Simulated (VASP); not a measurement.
MgTe, 2 atoms in the cell. It takes space group I4/mmm (No. 139, tetragonal). Conventional cell: a = 4.853 Å, b = 4.853 Å, c = 4.461 Å, α = 90.00°, β = 90.00°, γ = 90.00°. Around Mg (site symmetry 4/mmm) lie 2 Te at 2.23 Å. Te (site symmetry 4/mmm) has 2 Mg at 2.23 Å as nearest neighbours. The cell comes from a database or a generator and needn't be the stable form of this composition.

```yaml
Program: VASP 6.6.1
Task: single point
Functional: PBE
Potentials_or_basis: VASP PAW PBE potentials, release 64 (Mg, Te)
Cutoff: 520 eV
k_mesh: 12 × 12 × 12
Occupations: gaussian, width 0.05 eV
Spin: no spin polarisation
Dipole_correction: no
Further_INCAR_settings: ALGO = Fast; EDIFF = 1e-07; NBANDS = 11
```

Potentials or basis: VASP PAW PBE potentials, release 64 (Mg, Te).

Run with:

```console
$ cat potpaw_PBE.64/Mg/POTCAR potpaw_PBE.64/Te/POTCAR > POTCAR
$ mpirun -np 1 vasp_std > vasp.out
```

Hardware: 1 thread of Intel(R) Xeon(R) Platinum 8559C (Emerald Rapids), with other jobs on the host.

Q: Estimate the wall time of this run.

A: Run time: 56 s on 1 thread of Intel(R) Xeon(R) Platinum 8559C (Emerald Rapids), with other jobs on the host, peak memory 0.25 GiB. Counts: scf iterations 14, k points 163.
